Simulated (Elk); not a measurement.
# RaF2 under changes of volume

One of the cells (21.950 Å³/atom); the others are scaled copies at fixed shape and fractional positions:

```
Ra F
1.0
     0.00000    3.20509    3.20509
     3.20509    0.00000    3.20509
     3.20509    3.20509    0.00000
Ra F
1 2
Direct
  0.00000 0.00000 0.00000
  0.75000 0.75000 0.75000
  0.25000 0.25000 0.25000
```

```yaml
Program: Elk 11.2.3 (patched build)
Functional: PBE
Potentials_or_basis: APW+lo converged
rgkmax: 10
k_mesh: 7 × 7 × 7
Occupations: fermi-dirac, width 0.05 eV
Spin: no spin polarisation
```

| volume (Å³/atom) | energy over the lowest point (meV/atom) | gap on the mesh (eV) |
| --- | --- | --- |
| 20.659 | 20.39 | 6.23 |
| 21.089 | 10.47 | 6.16 |
| 21.519 | ? | ? |
| 21.950 | 0.64 | 6.02 |
| 22.380 | 0.00 | 5.94 |
| 22.810 | 1.81 | 5.87 |

**Question.** What does the run at 21.519 Å³/atom give?

**Answer.** Energy over the lowest point 4.02 meV/atom; gap on the mesh 6.09 eV.

Worked out: A Birch-Murnaghan fit of order 3 (a polynomial in V^(-2/3)) to the other rows has its minimum at 22.27 Å³/atom with B0 = V·E''(V) = 48 GPa and B' = 5.1. It gives 4.02 meV/atom at 21.519 Å³/atom, against the run's 4.02. A straight line through the other rows of the gap, of slope -3.64 eV per unit of ln V, gives 6.09 eV, against the run's 6.09.

Energies are extrapolated to zero smearing.

Caveats: spin-orbit coupling is left out, which moves the levels of the heavy elements; an odd mesh through Γ misses points on the zone boundary, where band edges often lie.

Time and hardware: 6 timed runs behind this (PBE equation of state; inputs of 3 atoms) needed 82 to 87 s of wall time each (median 84 s), on 4 threads of Arm Neoverse N1. Launch command: `OMP_NUM_THREADS=4 elk`. The hosts were shared, so the times are rough.
